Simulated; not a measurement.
Input of a run:

File input.yaml:

```yaml
crystal:
  lattice:
    - [4.0664, 0.0, 0.0]
    - [-2.0332, 3.521605702, 0.0]
    - [0.0, 0.0, 6.42]
  atoms:
    - { symbol: Cu, position: [0.6666666667, 0.3333333333, 0.5] }
    - { symbol: Cu, position: [0.3333333333, 0.6666666667, 0.0] }
    - { symbol: Cl, position: [0.6666666667, 0.3333333333, 0.885] }
    - { symbol: Cl, position: [0.3333333333, 0.6666666667, 0.385] }
hamiltonian:
  xc: pbe
  pseudopotentials: { kind: paw }
kpoints:
  mp_grid: { grid: [6, 6, 3] }
scf:
  occupations: { method: fermi_dirac, width: 0.05 }
output:
  forces: true
  stress: true
  eigenvalues: true
```

Potentials or basis: built-in PAW.

Launch:

```console
$ dft run input.yaml --threads 2 --pin off --max-ram 5632MiB --backend cpu --events-out ev --progress --plain --runs-dir out
```

Problem. Estimate the band gap on the k mesh.

Solution. 0.34 eV, direct.

Problem. What does it give for the pressure?

Solution. -4.7 GPa.

Stress tensor (GPa, compression positive):
```
-5.16  0.00  0.00
 0.00 -5.16  0.00
 0.00  0.00 -3.86
```

Caveat: odd divisions of the mesh miss points on the zone boundary, where band edges often lie, so the gap on the mesh can be too wide.

The PBE single point behind this (4 atoms in its input) took 1.5 s of wall time on 2 threads of Arm Neoverse V2, with a peak memory of 0.32 GiB. The host was shared, and the program was a development build.
